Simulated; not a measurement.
# SrCrO3: magnetic order and moments, part 4 of 4

The task, for SrCrO3: find which magnetic order is lowest.

DFT PBE, scalar-relativistic, plane waves, PAW for the base; runs at other levels say so in their headings and inputs. Steps at another level of theory say so in their titles or inputs.

**8. Magnetic start with r2SCAN: antiferromagnetic, doubled cell, propagation vector (0, 1/2, 1/2)**

input.yaml reads:

```yaml
crystal:
  lattice:
    - [3.893204, 0.0, 0.0]
    - [0.0, 3.893204, 3.893204]
    - [0.0, 0.0, 7.786408]
  atoms:
    - { symbol: Sr, position: [0.5, 0.5, 0.0] }
    - { symbol: Cr, position: [0.0, 0.0, 0.0], spin: 3.0 }
    - { symbol: O, position: [0.5, 0.0, 0.0] }
    - { symbol: O, position: [0.0, 0.5, 0.75] }
    - { symbol: O, position: [0.0, 0.0, 0.25] }
    - { symbol: Sr, position: [0.5, 0.5, 0.5] }
    - { symbol: Cr, position: [0.0, 0.0, 0.5], spin: -3.0 }
    - { symbol: O, position: [0.5, 0.0, 0.5] }
    - { symbol: O, position: [0.0, 0.5, 0.25] }
    - { symbol: O, position: [0.0, 0.0, 0.75] }
basis:
  ecutwfc: 500
kpoints:
  mp_grid: { grid: [10, 10, 5] }
hamiltonian:
  xc: r2scan
scf:
  occupations: { method: gaussian, width: 0.1 }
  lower_state_search: "off"
output:
  forces: true
  stress: true
  eigenvalues: true
  populations: true
magnetization:
  spin_polarized: true
```

Started as:

```bash
$ dft run input.yaml --threads 1 --pin off --max-ram 2560MiB --backend cpu --events-out ev --progress --plain --runs-dir out
```

The program printed:

```text
Warning: RAYON_NUM_THREADS=1 ignored (pool sized by the plan → 1); use --threads N
Engine: dft, aarch64-unknown-linux-gnu
Pseudopotentials: kind: paw
Pseudopotential: Sr, paw, valence charge 10, recommended cutoff 500 eV (meta_gga), Sr.paw
Pseudopotential: Cr, paw, valence charge 14, recommended cutoff 500 eV (meta_gga), Cr.paw
Pseudopotential: O, paw, valence charge 6, recommended cutoff 500 eV (meta_gga), O.paw
Functional definition: r2SCAN
  parameter k0 = 0.174
  parameter k1 = 0.065
  parameter a1 = 4.9479
  exchange = r2scan_x(k0 = k0, k1 = k1, a1 = a1)
  correlation = r2scan_c
Crystal: 10 atoms, lattice volume = 118.019 Å³
Basis set: ecut = 500 eV, 2995 PW (Γ), exchange–correlation on 120×180×240 points (64 copies of the dense FFT grid, shifted against one another)
Bands: 55, of which v1, the nominal top of the filled ones, is band 42 counted from 1 (41 counted from 0)
Symmetry: 16 space group operations
Space group: P4/mmm (ITA 123), of the structure as read, at distance tolerance 4.9e-5 Å
Magnetic group: BNS 123.349 (UNI 1009), of the structure as read, at distance tolerance 4.9e-5 Å
k-points: 72 of 500
Non-local potential: Sr, projectors of the file, l = 0: 3, l = 1: 2, l = 2: 2
Non-local potential: Cr, projectors of the file, l = 0: 3, l = 1: 2, l = 2: 3, l = 3: 1
Non-local potential: O, projectors of the file, l = 0: 2, l = 1: 2, l = 2: 1
PAW form: soft (Blöchl's): semilocal exchange-correlation on the pseudo side does not see the compensation charge
PAW frozen core: Sr, regenerated for the run's functional (the file was generated under x = pbe(κ = 0.804, μ = 0.2195149727645171), c = pbe(β = 0.06672455060314922))
PAW frozen core: Cr, regenerated for the run's functional (the file was generated under x = pbe(κ = 0.804, μ = 0.2195149727645171), c = pbe(β = 0.06672455060314922))
PAW frozen core: O, regenerated for the run's functional (the file was generated under x = pbe(κ = 0.804, μ = 0.2195149727645171), c = pbe(β = 0.06672455060314922))
PAW one-centre angular grid: Sr, 302 points (default); XC on 160 Gauss nodes
PAW one-centre angular grid: Cr, 590 points (default); XC on 160 Gauss nodes
PAW one-centre angular grid: O, 302 points (default); XC on 160 Gauss nodes
Initial density: superposition of atomic densities (chi_scale 0.1, normalization cell, long waves kept (reshape's long-wave potential 0.00 eV rms))
Starting moments: Σ|m| = 6 μB on 2 of 10 sites
Starting magnetic order: antiferromagnet; a translation exchanges its spin sublattices: spin-degenerate at every k-point
Initial wavefunctions: pseudopotential atomic-orbital guess
Functional: x = r2scan, c = r2scan; τ floored in thin density (d = 2e-4 eV/Å³)
SCF iter   1: F=-17285.790335 eV  HF=-17300.232650 eV  |F-HF|=1.44e1  |Δ(HF+E_count)|=         —  Δρ=6.14e-2 (↑6.14e-2 ↓6.14e-2)  dr2=1.88e1  dr2_τ=2.94e-1  dr2_m=7.71e-1  M=0.000 μB ∫|m|=4.341 μB  β_m=0.30  ethr=3.10e-3  ⟨swp⟩=8.1  Hψ=18668  notcnv=0  defer=29
preconditioner: auto → Kerker (q_TF=auto, 2.578 Å⁻¹)  [metal: Δε(μ)=0.007 eV  Ē_g=14.048 eV  σ=0.100 eV  W_gap=0.04  n_scr=38 (ndim 8)  ℏωp=27.3 eV  f_vac=0.000  D(μ)=7.10/eV (n_scr^D=68)]
spin=Collinear: Kerker preconditioning applied to the charge; magnetization (m = ρ↑ − ρ↓) channel mixes plain (no charge-response kernel on spin).
SCF iter   2: F=-17295.418600 eV  HF=-17298.431000 eV  |F-HF|=3.01e0  |Δ(HF+E_count)|=    1.80e0  Δρ=3.31e-2 (↑3.31e-2 ↓3.31e-2)  dr2=4.95e0  dr2_τ=4.12e-2  dr2_m=3.67e-1  M=0.000 μB ∫|m|=4.676 μB  β_m=0.30  ethr=3.10e-3  ⟨swp⟩=3.0  Hψ=8470  notcnv=0  defer=480
Mixer restart at iter 2: flushing history
spin-set hold released at iteration 2 (the charge has settled, or the pull on large starting moments outlasts its swing): the magnetisation degrees of freedom join the quasi-Newton model from the next iteration; the mixer history was flushed
SCF iter   3: F=-17297.101890 eV  HF=-17298.231390 eV  |F-HF|=1.13e0  |Δ(HF+E_count)|=   2.00e-1  Δρ=2.24e-2 (↑2.24e-2 ↓2.24e-2)  dr2=2.13e0  dr2_τ=2.13e-2  dr2_m=1.61e-1  M=0.000 μB ∫|m|=4.701 μB  β_m=0.30  ethr=3.10e-3  ⟨swp⟩=2.3  Hψ=5431  notcnv=0  defer=458  κ⁻¹=1.0e0(r=1)
SCF iter   4: F=-17297.803449 eV  HF=-17298.138039 eV  |F-HF|=3.35e-1  |Δ(HF+E_count)|=   9.34e-2  Δρ=1.12e-2 (↑1.12e-2 ↓1.12e-2)  dr2=6.11e-1  dr2_τ=7.80e-3  dr2_m=3.17e-2  M=0.000 μB ∫|m|=4.632 μB  β_m=0.30  ethr=2.53e-3  ⟨swp⟩=3.1  Hψ=5672  notcnv=0  defer=458  κ⁻¹=6.7e-2(r=2)
SCF iter   5: F=-17298.028376 eV  HF=-17298.054650 eV  |F-HF|=2.63e-2  |Δ(HF+E_count)|=   8.34e-2  Δρ=4.88e-3 (↑4.88e-3 ↓4.88e-3)  dr2=9.18e-2  dr2_τ=1.49e-3  dr2_m=2.97e-3  M=0.000 μB ∫|m|=4.508 μB  β_m=0.30  ethr=7.27e-4  ⟨swp⟩=2.7  Hψ=7368  notcnv=0  defer=400  κ⁻¹=3.5e-3(r=3)
SCF iter   6: F=-17298.038608 eV  HF=-17298.047976 eV  |F-HF|=9.37e-3  |Δ(HF+E_count)|=   6.67e-3  Δρ=3.19e-3 (↑3.19e-3 ↓3.19e-3)  dr2=3.92e-2  dr2_τ=5.18e-4  dr2_m=1.53e-3  M=0.000 μB ∫|m|=4.479 μB  β_m=0.30  ethr=1.09e-4  ⟨swp⟩=2.1  Hψ=6362  notcnv=0  defer=396  κ⁻¹=1.1e-3(r=4)
SCF iter   7: F=-17298.046028 eV  HF=-17298.049337 eV  |F-HF|=3.31e-3  |Δ(HF+E_count)|=   1.36e-3  Δρ=1.75e-3 (↑1.75e-3 ↓1.75e-3)  dr2=7.98e-3  dr2_τ=3.20e-4  dr2_m=4.85e-4  M=0.000 μB ∫|m|=4.448 μB  β_m=0.30  ethr=4.66e-5  ⟨swp⟩=2.7  Hψ=6759  notcnv=0  defer=396  κ⁻¹=3.7e-4(r=5)
SCF iter   8: F=-17298.046098 eV  HF=-17298.050271 eV  |F-HF|=4.17e-3  |Δ(HF+E_count)|=   9.34e-4  Δρ=1.10e-3 (↑1.10e-3 ↓1.10e-3)  dr2=5.73e-3  dr2_τ=6.22e-5  dr2_m=9.73e-5  M=0.000 μB ∫|m|=4.453 μB  β_m=0.30  ethr=9.50e-6  ⟨swp⟩=2.0  Hψ=7272  notcnv=0  defer=396  κ⁻¹=2.8e-4(r=6)
SCF iter   9: F=-17298.050538 eV  HF=-17298.050191 eV  |F-HF|=3.47e-4  |Δ(HF+E_count)|=   8.05e-5  Δρ=3.48e-4 (↑3.48e-4 ↓3.48e-4)  dr2=2.40e-4  dr2_τ=1.22e-5  dr2_m=4.45e-5  M=0.000 μB ∫|m|=4.449 μB  β_m=0.30  ethr=6.83e-6  ⟨swp⟩=2.3  Hψ=5284  notcnv=0  defer=396  κ⁻¹=6.2e-5(r=7)
SCF iter  10: F=-17298.050521 eV  HF=-17298.050664 eV  |F-HF|=1.42e-4  |Δ(HF+E_count)|=   4.73e-4  Δρ=2.84e-4 (↑2.84e-4 ↓2.84e-4)  dr2=3.20e-4  dr2_τ=5.12e-6  dr2_m=1.35e-5  M=0.000 μB ∫|m|=4.449 μB  β_m=0.30  ethr=2.85e-7  ⟨swp⟩=2.0  Hψ=6969  notcnv=0  defer=396  κ⁻¹=3.7e-6(r=8)
SCF iter  11: F=-17298.050673 eV  HF=-17298.050656 eV  |F-HF|=1.70e-5  |Δ(HF+E_count)|=   7.64e-6  Δρ=7.98e-5 (↑7.98e-5 ↓7.98e-5)  dr2=1.36e-5  dr2_τ=4.04e-7  dr2_m=3.79e-6  M=0.000 μB ∫|m|=4.450 μB  β_m=0.30  ethr=2.85e-7  ⟨swp⟩=2.0  Hψ=5930  notcnv=0  defer=396  κ⁻¹=1.5e-6(r=8)
SCF iter  12: F=-17298.050605 eV  HF=-17298.050582 eV  |F-HF|=2.31e-5  |Δ(HF+E_count)|=   7.41e-5  Δρ=7.86e-5 (↑7.86e-5 ↓7.86e-5)  dr2=1.26e-5  dr2_τ=2.45e-7  dr2_m=2.78e-6  M=0.000 μB ∫|m|=4.451 μB  β_m=0.30  ethr=1.61e-8  ⟨swp⟩=2.0  Hψ=6777  notcnv=0  defer=396  κ⁻¹=2.1e-6(r=8)
SCF iter  13: F=-17298.050608 eV  HF=-17298.050611 eV  |F-HF|=2.25e-6  |Δ(HF+E_count)|=   2.87e-5  Δρ=2.67e-5 (↑2.67e-5 ↓2.67e-5)  dr2=3.01e-6  dr2_τ=3.97e-8  dr2_m=9.67e-8  M=0.000 μB ∫|m|=4.452 μB  β_m=0.30  ethr=1.50e-8  ⟨swp⟩=2.0  Hψ=6637  notcnv=0  defer=396  κ⁻¹=3.7e-6(r=8)
SCF iter  14: F=-17298.050609 eV  HF=-17298.050609 eV  |F-HF|=4.51e-7  |Δ(HF+E_count)|=   1.24e-6  Δρ=1.19e-5 (↑1.19e-5 ↓1.19e-5)  dr2=6.82e-7  dr2_τ=8.27e-9  dr2_m=3.27e-8  M=0.000 μB ∫|m|=4.452 μB  β_m=0.30  ethr=3.58e-9  ⟨swp⟩=2.0  Hψ=3917  notcnv=0  defer=396  κ⁻¹=5.7e-7(r=8)
SCF iter  15: F=-17298.050609 eV  HF=-17298.050609 eV  |F-HF|=1.49e-7  |Δ(HF+E_count)|=   2.54e-8  Δρ=9.43e-6 (↑9.43e-6 ↓9.43e-6)  dr2=3.35e-7  dr2_τ=4.61e-9  dr2_m=7.52e-9  M=0.000 μB ∫|m|=4.452 μB  β_m=0.30  ethr=8.12e-10  ⟨swp⟩=2.2  Hψ=6658  notcnv=0  defer=396  κ⁻¹=2.1e-7(r=8)
SCF iter  16: F=-17298.050609 eV  HF=-17298.050609 eV  |F-HF|=1.94e-7  |Δ(HF+E_count)|=   7.66e-8  Δρ=7.08e-6 (↑7.08e-6 ↓7.08e-6)  dr2=1.96e-7  dr2_τ=2.39e-9  dr2_m=6.23e-9  M=0.000 μB ∫|m|=4.452 μB  β_m=0.30  ethr=3.99e-10  ⟨swp⟩=1.0  Hψ=3565  notcnv=0  defer=396  κ⁻¹=1.1e-6(r=8)
SCF iter  17: F=-17298.050609 eV  HF=-17298.050609 eV  |F-HF|=3.52e-8  |Δ(HF+E_count)|=   9.36e-8  Δρ=3.12e-6 (↑3.12e-6 ↓3.12e-6)  dr2=3.58e-8  dr2_τ=4.08e-10  dr2_m=2.61e-9  M=0.000 μB ∫|m|=4.452 μB  ethr=1.19e-10  ⟨swp⟩=11.0  Hψ=16706  notcnv=0
SCF 1 converged in 17 iterations: F = -17298.050609 eV  dr2 = 3.58e-8
this state was not tested for a lower state beside it, because the mixer in use, unlike msr1, does not test its closes by its own steps (another_mixer; see scf.mixing.algorithm and scf.lower_state_search)
SCF converged after 17 iterations
Magnetization: 0.0000 μB (42.0000 up, 42.0000 down)
Absolute magnetization: 4.4504 μB (∫|ρ↑−ρ↓|, with the PAW one-centre terms)
Spin contamination: 1.8901 ħ² per cell (⟨S²⟩ above its minimum at these occupations)
Per-site moments (μB) at R_I (Å): [(-1.9196397680874854e-16, 1.135575766438819), (1.7040507241637155, 0.802973325), (-0.09520405142480419, 0.802973325), (1.9689479735694052e-17, 0.802973325), (6.201309751180882e-17, 0.802973325), (1.9328953043164232e-16, 1.1355757664388189), (-1.7040507241637148, 0.8029733249999997), (0.09520405142480419, 0.802973325), (-1.9689479735694043e-17, 0.802973325), (1.2796020554169883e-17, 0.8029733249999997)]
Free energy (F): -17298.050609 eV
Harris-Foulkes:  -17298.050609 eV  (|F-HF|=3.52e-8)
Internal energy: -17298.017953 eV  (E = F + TS)
E sigma→0 (E₀):  -17298.034281 eV
Entropy (-TS):   -0.032656 eV (-3.266 meV/atom)
Fermi energy:    10.098560 eV
--- Per-component energies (eV) ---
  E_band       = -656.825898
  E_kinetic    = 2223.431921
  E_local      = -6444.274132  (includes V_loc(G=0)·N_el)
  E_nonlocal   = 838.495145
  E_hartree    = 2407.348193
  E_xc         = -1043.804717
  E_vxc        = -1389.860440  (∫ρ·V_xc dr)
  E_paw        = -8788.178059  (= ΣΔE_a)
  E_vpaw       = -783.547613  (= ΣTr[D̂ρ^β])
  E_aug_tail   = 0.006582  (compensation charges beyond the density's cutoff)
  E_vtau       = 84.215756  (kinetic-family band-sum trace: ∫τ·v_τ [+ j·A + Jᵃ·Aᵃ] dr)
  E_ewald      = -6490.014512
  E_core_change = -1.028373  (= ΣΔE_core)
  E_smearing   = -0.032656  (= −TS)
  E_closure    = -0.000000  (closes the sum)
  Σ components = -17298.050609   (vs F -17298.050609, Δ=0.00e0)
--- Forces (eV/Å), atoms counted from 1 ---
  atom   1  Sr    -0.00000000    -0.00000000     0.00000000
  atom   2  Cr    -0.00000000     0.00000000    -0.00000000
  atom   3  O      0.00000000    -0.00000000     0.00000000
  atom   4  O      0.00000000    -0.00000000    -0.00000000
  atom   5  O      0.00000000     0.00000000    -0.00000000
  atom   6  Sr    -0.00000000     0.00000000    -0.00000000
  atom   7  Cr     0.00000000     0.00000000     0.00000000
  atom   8  O      0.00000000     0.00000000     0.00000000
  atom   9  O      0.00000000     0.00000000     0.00000000
  atom  10  O      0.00000000    -0.00000000     0.00000000
  max |Σ_I F_I| component: 2.52e-29 eV/Å
--- Stress (GPa, compression-positive) ---
      -13.197528       0.000000       0.000000
        0.000000      -9.566047       0.000000
        0.000000       0.000000      -9.566047
  P = ⅓ Tr σ = -10.7765 GPa (-107.765 kbar)
--- Band table (eV; the first three rows and the last of 144) ---
  k-point 0 ↑: bands = ["-66.1850", "-63.4937", "-36.3165", "-36.2668", "-36.2668", "-33.6616", "-33.5471", "-33.5471", "-24.1098", "-24.0638", "-9.2234", "-8.5875", "-8.2219", "-8.2219", "-8.0391", "-7.8894", "-5.4945", "-5.4945", "-5.4722", "-5.3574", "-5.2330", "-5.2330", "4.3274", "4.7334", "4.9672", "5.9748", "6.0614", "6.0614", "6.3411", "6.3411", "6.8903", "7.7146", "7.7146", "8.2344", "8.2344", "8.3526", "9.0012", "9.0412", "9.0412", "9.0547", "9.1557", "9.1557", "9.4606", "11.4318", "11.7614", "12.3846", "12.3846", "12.7188", "12.9590", "15.6520", "15.6851", "15.9816", "16.7234", "18.2562", "18.4876"]
  k-point 1 ↑: bands = ["-66.1850", "-63.4937", "-36.3165", "-36.2668", "-36.2668", "-33.6616", "-33.5471", "-33.5471", "-24.1050", "-24.0678", "-9.2151", "-8.7775", "-8.1943", "-8.1025", "-8.0168", "-7.9261", "-5.4645", "-5.4616", "-5.4157", "-5.3687", "-5.2539", "-5.2214", "4.5020", "4.9538", "5.0870", "5.8474", "5.9678", "6.0082", "6.2366", "6.4363", "7.0865", "7.5804", "7.7342", "7.7526", "7.9960", "8.2285", "8.4522", "8.6503", "8.7804", "9.3084", "9.4368", "9.4675", "9.4950", "11.5684", "12.2882", "12.3350", "12.3712", "12.7112", "12.9549", "15.6305", "15.9912", "16.0185", "17.1592", "18.2069", "18.5497"]
  k-point 2 ↑: bands = ["-66.1850", "-63.4937", "-36.3165", "-36.2668", "-36.2667", "-33.6616", "-33.5472", "-33.5471", "-24.0929", "-24.0786", "-9.1751", "-9.0073", "-8.1184", "-8.0396", "-8.0164", "-7.9564", "-5.4335", "-5.3981", "-5.3919", "-5.3120", "-5.2753", "-5.2110", "4.8748", "5.3710", "5.3874", "5.6407", "5.8068", "5.9562", "6.1269", "6.6646", "6.7858", "7.4080", "7.4852", "7.5115", "7.8029", "7.8130", "8.0932", "8.2832", "8.6646", "8.9595", "9.7131", "9.7261", "9.7585", "11.7482", "12.2497", "12.3484", "12.6804", "12.9524", "13.3121", "14.8010", "16.7744", "16.9208", "17.5824", "18.0658", "18.2441"]
  k-point 71 ↓: bands = ["-66.1849", "-63.4936", "-36.3266", "-36.2662", "-36.2662", "-33.6763", "-33.5464", "-33.5464", "-24.0640", "-24.0640", "-8.5204", "-8.3660", "-8.3344", "-8.3335", "-8.2177", "-8.2177", "-5.3799", "-5.3789", "-5.2790", "-5.2525", "-5.2122", "-5.2122", "4.2168", "4.2458", "4.6311", "4.6311", "4.8442", "4.9381", "6.0689", "6.2901", "6.2901", "6.7924", "7.1110", "7.1110", "7.9441", "7.9480", "7.9569", "7.9569", "9.3322", "9.3322", "10.2818", "10.2901", "10.2901", "12.4769", "12.9160", "13.0649", "13.1024", "13.1024", "15.6938", "16.0793", "18.2857", "18.2991", "18.5031", "18.5031", "19.8775"]
--- Löwdin populations: 10 sites ---
  site symbol       q [e]    m [muB]
     0     Sr      8.2413    -0.0000
     1     Cr     12.7460     1.9309
     2      O      6.8586    -0.1141
     3      O      6.9066     0.0000
     4      O      6.9066     0.0000
     5     Sr      8.2413    -0.0000
     6     Cr     12.7460    -1.9309
     7      O      6.8586     0.1141
     8      O      6.9066     0.0000
     9      O      6.9066     0.0000
  spilling = 0.008117 (of n_electrons = 84.000000)
```

It took 2.6 min on 1 thread of Arm Neoverse V1, shared host; peak memory 1.2 GiB.

This run gives -1729.8034 eV/atom at zero smearing, pressure -10.78 GPa and no gap on the mesh. Site moments in spheres: Cr +1.70, O -0.10, Cr -1.70, O +0.10 μB; cell moment 0.00 μB. The log warns that the state wasn't tested for a lower one.

**9. The magnetic starts in order of energy with r2SCAN**

All runs keep the base geometry. A propagation vector, in units of the reciprocal vectors, doubles the cell. Energies are extrapolated to zero smearing. Site moments are spin moments in atom-centred spheres that scale with the neighbour distance.

| start | ends | energy above the lowest (meV/atom) | site moments (μB) | gap on the mesh (eV) | pressure (GPa) | CPU time |
| --- | --- | --- | --- | --- | --- | --- |
| antiferromagnetic, doubled cell, propagation vector (0, 1/2, 1/2) | antiferromagnetic | 0.00 | Cr +1.70, O -0.10, Cr -1.70, O +0.10 | metal | -10.8 | 2.6 min |
| ferromagnetic | ferromagnetic | 9.44 | Cr +1.76 | metal | -10.0 | 49 s |
| no spin | non-magnetic (imposed) | 162 | none | metal | -14.5 | 15 s |

**10. What came out**

The summary covers parts 1 to 4.

| quantity | value |
| --- | --- |
| lowest state with U = 7 eV | ferromagnetic; moments Cr +2.33, O -0.27 (×3) μB; metal |
| lowest state with r2SCAN | antiferromagnetic; moments Cr +1.70, O -0.10, Cr -1.70, O +0.10 μB; metal |

Lowest with U = 7 eV: the ferromagnetic state (site moments Cr +2.33, O -0.27 (×3) μB); the best antiferromagnetic state lies 9.49 meV/atom higher. Lowest with r2SCAN: the antiferromagnetic state (site moments Cr +1.70, O -0.10, Cr -1.70, O +0.10 μB); the best ferromagnetic state lies 9.44 meV/atom higher. The smearing term, up to 5.26 meV/atom, is not small against this difference, so the figure hangs on smearing and mesh. The states are those that the runs reached from these starts; a lower one can exist. Other magnetic orders or occupations could lie lower; they were not searched in full. 
